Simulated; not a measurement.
YZn: convergence with n extra bands

Crystal: YZn.

```
Y Zn
1.0
     3.56000    0.00000    0.00000
     0.00000    3.56000    0.00000
     0.00000    0.00000    3.56000
Y Zn
1 1
Direct
  0.00000 0.00000 0.00000
  0.50000 0.50000 0.50000
```

| Property | Result |
| --- | --- |
| Program | unnamed code |
| Task | convergence study |
| Functional | LDA |
| Potentials or basis | all-electron LAPW, scalar-relativistic |
| Cutoff | 181 eV (chosen from the basis error) |
| Basis error allowed | 0.001 eV/atom |
| k mesh | 8 × 8 × 8 |
| Occupations | fermi-dirac, width 0.05 eV |
| Spin | no spin polarisation |

These are the settings of the first run; the series varies n extra bands, with any setting tied to it.

Hardware: 1 thread of Arm Neoverse V2, on a shared host.

```
n extra bands  energy less the tightest run, at zero smearing (meV/atom)  SCF cycles  CPU time (s)  peak memory (GiB)
            1                                                       0.01          10           6.3               0.28
            2                                                       0.01          10           6.4               0.28
            4                                                       0.01          10           6.6               0.29
            8                                                       0.01          10           7.3               0.29
           16                                                       0.00          10           8.8                0.3
           32                                                       0.00          10            13               0.33
```

Against the tightest run, the energy stays within 1 meV/atom from 1 on. The tightest run that finished is the yardstick and may itself not be fully converged.
